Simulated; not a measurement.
Calculated with an electronic-structure code: Cs$_{2}$MoCl$_{6}$, settings compared

The input file (plane waves):

```yaml
crystal:
  lattice:
    - [0.0, 5.128037, 5.128037]
    - [5.128037, 0.0, 5.128037]
    - [5.128037, 5.128037, 0.0]
  atoms:
    - { symbol: Cs, position: [0.25, 0.25, 0.25] }
    - { symbol: Cs, position: [0.75, 0.75, 0.75] }
    - { symbol: Mo, position: [0.0, 0.0, 0.0] }
    - { symbol: Cl, position: [0.2306, 0.7694, 0.2306] }
    - { symbol: Cl, position: [0.2306, 0.7694, 0.7694] }
    - { symbol: Cl, position: [0.7694, 0.2306, 0.7694] }
    - { symbol: Cl, position: [0.7694, 0.2306, 0.2306] }
    - { symbol: Cl, position: [0.2306, 0.2306, 0.7694] }
    - { symbol: Cl, position: [0.7694, 0.7694, 0.2306] }
  symmetry: { tolerance: 0.0003 }
kpoints:
  mp_grid: { grid: [3, 3, 3], shift: [0, 0, 0] }
magnetization:
  spin_polarized: false
scf:
  occupations: { method: fermi_dirac }
hamiltonian:
  pseudopotentials: { kind: paw }
  xc: pbe
basis:
  ecutwfc: 420
output:
  forces: true
  stress: true
  eigenvalues: true
```

Run with:

```bash
dft run input.yaml --threads 1 --pin off --max-ram 2560MiB --backend cpu --events-out ev --progress --plain --runs-dir out
```

Origin of the cell: a database entry, scaled a little.

The smearing width isn't typed, so it takes its default of 0.1 eV.

Output of this run (shortened):

```
Pseudopotentials: kind: paw
Pseudopotential: Cs, paw, valence charge 9, recommended cutoff 420 eV (normal), Cs.paw
Pseudopotential: Mo, paw, valence charge 14, recommended cutoff 420 eV (normal), Mo.paw
Pseudopotential: Cl, paw, valence charge 7, recommended cutoff 420 eV (normal), Cl.paw
Functional definition: PBE
  exchange = pbe_x(kappa = kappa, mu = beta*pi^2/3)
  correlation = pbe_c(beta = beta)
Crystal: 9 atoms, lattice volume = 269.702 Å³
Basis set: ecut = 420 eV, 5209 PW (Γ), exchange–correlation on 100×100×100 points (8 copies of the dense FFT grid, shifted against one another)
Bands: 46, of which v1, the nominal top of the filled ones, is band 37 counted from 1 (36 counted from 0)
Symmetry: 48 space group operations
Space group: Fm-3m (ITA 225), of the structure as read, at distance tolerance 1.9e-3 Å
[… 7 lines left out …]
Initial density: superposition of atomic densities (neutral atoms: chi_scale 0, normalization atom), corrected by the library's trained network
Functional: x = pbe(κ = 0.804, μ = 0.219515), c = pbe(β = 0.066725)
SCF iter   1: F=—  HF=-22787.395313 eV  Δρ=4.37e-4  dr2=2.10e-4  defer=1
SCF iter   2: F=—  HF=-22787.397791 eV  Δρ=2.54e-4  dr2=2.43e-4  defer=2
SCF iter   3: F=—  HF=-22787.397762 eV  Δρ=1.23e-4  dr2=9.18e-5  defer=2
SCF iter   4: F=—  HF=-22787.397596 eV  Δρ=7.64e-5  dr2=4.37e-5  defer=2
SCF iter   5: F=—  HF=-22787.397594 eV  Δρ=6.09e-5  dr2=1.80e-5  defer=2
SCF iter   6: F=—  HF=-22787.397591 eV  Δρ=2.13e-5  dr2=3.59e-6  defer=2
SCF iter   7: F=-22787.397590 eV  HF=-22787.397590 eV  Δρ=3.02e-6  dr2=2.45e-8
SCF 1 converged in 7 iterations: F = -22787.397590 eV  dr2 = 2.45e-8
SCF converged after 7 iterations
Free energy (F): -22787.397590 eV
Harris-Foulkes:  -22787.397590 eV  (|F-HF|=1.64e-8)
Internal energy: -22787.065682 eV  (E = F + TS)
E sigma→0 (E₀):  -22787.231636 eV
Entropy (-TS):   -0.331908 eV (-36.879 meV/atom)
Fermi energy:    4.896456 eV
--- Per-component energies (eV) ---
  E_band       = -476.157810
  E_kinetic    = 1693.073244
  E_local      = -4294.872933  (includes V_loc(G=0)·N_el)
  E_nonlocal   = 374.027858
  E_hartree    = 1565.676975
  E_xc         = -1175.074673
  E_vxc        = -1214.185389  (∫ρ·V_xc dr)
  E_paw        = -17289.828163  (= ΣΔE_a)
  E_vpaw       = -165.546459  (= ΣTr[D̂ρ^β])
  E_aug_tail   = 0.000571  (compensation charges beyond the density's cutoff)
  E_ewald      = -3660.068561
  E_smearing   = -0.331908  (= −TS)
  Σ components = -22787.397590   (vs F -22787.397590, Δ=0.00e0)
--- Forces (eV/Å), atoms counted from 1 ---
  atom   1  Cs     0.000000     0.000000     0.000000
  atom   2  Cs     0.000000     0.000000     0.000000
  atom   3  Mo     0.000000    -0.000000     0.000000
  atom   4  Cl     0.000000     0.317401     0.000000
  atom   5  Cl    -0.317401     0.000000    -0.000000
  atom   6  Cl     0.000000    -0.317401    -0.000000
  atom   7  Cl     0.317401    -0.000000    -0.000000
  atom   8  Cl    -0.000000    -0.000000     0.317401
  atom   9  Cl    -0.000000    -0.000000    -0.317401
  max |Σ_I F_I| component: 2.22e-16 eV/Å
--- Stress (GPa, compression-positive) ---
        1.915284      -0.000000       0.000000
       -0.000000       1.915284       0.000000
        0.000000       0.000000       1.915284
  P = ⅓ Tr σ = 1.9153 GPa (19.153 kbar)
```

The same input was run again with these changes:

1. `total_charge` default → 1
2. `basis.ecutrho_ratio` default → 8
3. `scf.n_extra_bands` default → 2; `scf.initial_density.chi_scale` default → 0.0
4. `basis.ecutwfc` 420 → "80 eV"; `scf.max_iter` default → 60

```csv
run,end,SCF iterations,P (GPa),max force component (eV/Å),moment (μB),ΔE(σ→0) (meV/atom)
base,converged,7,1.92,0.317,–,0
1,converged,9,–,0.258,–,–
2,converged,7,1.92,0.317,–,0.00
3,converged,9,1.92,0.317,–,0.00
4,converged,10,-3.76,1.269,–,28194.64
```

Energies are compared only where functional, datasets, charge and starting cell are the same.

Not properties of the system: run 4 (a cutoff far too low).

Caveats of the base run: no moments, though an odd count or open d shells may carry them; the k mesh is coarse if the cell is a metal.

Run 1: charged cell with a uniform background, whose pressure depends on convention.
Run 4: the cutoff lies below the datasets' advice.

The base run took 2.7 s on 1 thread of Intel(R) Xeon(R) Platinum 8559C (Emerald Rapids), on a shared host, peak memory 0.57 GiB, from the program's own first density.
